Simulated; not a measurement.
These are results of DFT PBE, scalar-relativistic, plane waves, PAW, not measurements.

Plane waves to 420 eV, a k mesh through Γ of 9×9×9 on the computed 3-atom cell and Gaussian smearing (0.02 eV); no spin polarisation.

```
Zr Cl
1.0
     1.58974    0.91784    6.65458
    -1.58974    0.91784    6.65458
     0.00000   -1.83568    6.65458
Zr Cl
1 2
Direct
  0.01823 0.01823 0.01823
  0.56929 0.56929 0.56929
  0.74548 0.74548 0.74548
```

Task: Is this geometry at equilibrium? Which atom feels the largest force?

Result: It isn't. Atom 1 (Zr) feels (0.00, 0.00, -11.32) eV/Å, 11.320 eV/Å in size.

Task: Give all forces and the stress.

Result:
```json
{"atom": "Zr1", "Fx": "0.000", "Fy": "0.000", "Fz": "-11.320"}
{"atom": "Cl2", "Fx": "0.000", "Fy": "0.000", "Fz": "2.516"}
{"atom": "Cl3", "Fx": "0.000", "Fy": "0.000", "Fz": "8.804"}
```
Stress (GPa, compression positive):
```
40.03  0.00  0.00
 0.00 40.03  0.00
 0.00  0.00 14.03
```

The cell holds layers, chains or molecules, and where no dispersion correction was added their binding is poorly described. The smearing is narrow for a metal on this mesh.

Time and hardware: the PBE single point behind this (3 atoms in its input) needed 4.3 s on one thread (processor not recorded). Launch command: `dft run input.yaml --threads 1 --pin off --max-ram 1331MiB --backend cpu --events-out ev --progress --plain --runs-dir out`. The program was a development build.
